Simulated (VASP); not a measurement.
ThP:

```xyz
2
Lattice="0.0000 2.9120 2.9120 2.9120 0.0000 2.9120 2.9120 2.9120 0.0000" Properties=species:S:1:pos:R:3 pbc="T T T"
Th    2.9120    2.9120    2.9120
P     0.0000    0.0000    0.0000
```

```yaml
Program: VASP 6.6.1
Task: single point
Functional: PBE
Potentials_or_basis: VASP PAW PBE potentials, release 64 (Th, P)
Cutoff: 520 eV
k_mesh: 8 × 8 × 8
Occupations: fermi-dirac, width 0.05 eV
Spin: no spin polarisation
```

On this cell: pressure 2.0 GPa; largest force zero by symmetry; band gap on the k mesh none (metal or under the smearing width).

The same run follows on a disturbed copy (atoms moved at random, drawn with an rms of 0.05 Å):

```
CELL_PARAMETERS angstrom
0.00000 2.91200 2.91200
2.91200 0.00000 2.91200
2.91200 2.91200 0.00000
ATOMIC_POSITIONS crystal
Th 0.49412 0.51498 0.49895
P 0.99780 0.00505 0.01382
```

Problem. What changes?

Solution. The energy (extrapolated to zero smearing) moves by +7.1 meV/atom; pressure 2.1 GPa; largest force 0.481 eV/Å; band gap on the k mesh none (metal or under the smearing width).

Forces on the atoms (eV/Å):
```
Th   0.117  0.442 -0.148
P   -0.117 -0.442  0.148
```

Stress tensor (GPa, compression positive):
```
 2.05 -0.03  0.01
-0.03  2.33  0.04
 0.01  0.04  2.06
```

Caveats: spin-orbit coupling is left out, which moves the levels of the heavy elements.

Of two timed runs behind this (PBE single point; inputs of 2 atoms), the shorter needed 65 s of wall time and the longer 7.5 min, on one MPI rank of AMD EPYC 7R43 (Zen 3). Launch command: `mpirun -np 1 vasp_std > vasp.out`. The hosts were shared with other jobs, which can slow a run.
